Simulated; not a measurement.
# What DFT gives for LaNbO$_{4}$

```yaml
crystal:
  lattice:
    - [0.00000, 5.40593, 0.00000]
    - [5.40593, 0.00000, 0.00000]
    - [2.70296, 2.70296, -5.83934]
  atoms:
    - { symbol: Nb, position: [0.00000, 0.00000, 0.00000] }
    - { symbol: Nb, position: [0.75000, 0.25000, 0.50000] }
    - { symbol: O, position: [0.24490, 0.32910, 0.83000] }
    - { symbol: O, position: [0.07910, 0.17510, 0.33000] }
    - { symbol: O, position: [0.92510, 0.84090, 0.83000] }
    - { symbol: O, position: [0.59090, 0.49490, 0.33000] }
    - { symbol: O, position: [0.50510, 0.92090, 0.67000] }
    - { symbol: O, position: [0.67090, 0.07490, 0.17000] }
    - { symbol: O, position: [0.82490, 0.40910, 0.67000] }
    - { symbol: O, position: [0.15910, 0.75510, 0.17000] }
    - { symbol: La, position: [0.50000, 0.50000, 0.00000] }
    - { symbol: La, position: [0.25000, 0.75000, 0.50000] }
```

Level: r2SCAN, no spin polarisation; 500 eV; 5×5×5 Γ-centred mesh; fermi-dirac occupations (width 0.0159 eV); the program, fixed geometry.

Question: What do density and ELF say about some of the short contacts?

Answer: Nb–O at 1.86 Å: least valence density 1.19 e/Å³ and ELF 0.33 there. La–O at 2.51 Å: least valence density 0.33 e/Å³ and ELF 0.15 there. These are pseudo-fields; inside the PAW spheres they differ from the all-electron ones.

Question: Where is the largest force?

Answer: The largest is on O3 (and as large on other atoms): 0.11 eV/Å, components (0.07, 0.04, 0.08). It makes 166° with the line to a nearest neighbour, Nb1 at 1.86 Å, pointing away from it.

Question: Is it stable against the elements?

Answer: -3.42 eV an atom against the elements' usual phases (free molecules for gases, crystals otherwise, with no correction for O₂ or N₂), so it is bound against them; other compounds may still compete. Relaxing would lower it.

Question: Metal or insulator? Give the gap.

Answer: The gap is 4.71 eV, indirect (the least direct gap found is 4.78 eV). A semilocal functional usually gives too small a gap.

Origin: a database entry at a rescaled volume. Caveats: f levels without a U or exact exchange are poorly placed.

Run time: the run behind this (12 atoms in its input) needed 2.6 min of wall time on one thread (processor not recorded). The program was a development build.
